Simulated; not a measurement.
Crystal: BaC2.

```
Ba C
1.0
    -2.20352    2.20352    3.63449
     2.20352   -2.20352    3.63449
     2.20352    2.20352   -3.63449
Ba C
1 2
Direct
  0.00000 0.00000 0.00000
  0.41299 0.41299 0.00000
  0.58701 0.58701 0.00000
```

The cell comes from a database or a generator and needn't be the stable form of this composition.

Base run:

| Property | Result |
| --- | --- |
| Program | unnamed code |
| Functional | PBE0 |
| Potentials or basis | built-in PAW |
| Cutoff | 420 eV (not typed: the program's choice for these potentials) |
| k mesh | 6 × 6 × 6 |
| Occupations | fermi-dirac, width 0.05 eV |
| Spin | no spin polarisation |

Its results: band gap on the k mesh 3.64 eV, indirect (least direct gap 4.19 eV); pressure -1.7 GPa; largest force 0.960 eV/Å.

Problem. The run is repeated on the same cell with these changes: functional from PBE0 to HSE06. What comes out?

Solution. Band gap on the k mesh 2.90 eV, indirect (least direct gap 3.46 eV); pressure -1.7 GPa; largest force 0.926 eV/Å.

Caveats: spin-orbit coupling is left out, which moves the levels of the heavy elements; the PAW data sets come from PBE, with cores solved anew for the run's functional, which leaves a small shift of forces and pressure; the thresholds are loose for stress.

Wall times with 3 atoms in the input: HSE06 band structure, 79 s; PBE0 band structure, 98 s. They ran on one NVIDIA H100 GPU, with 2 threads of AMD EPYC 7R13 (Zen 3). Each time covers all that its run computed. The hosts were shared, so the times are rough. The program was a development build.
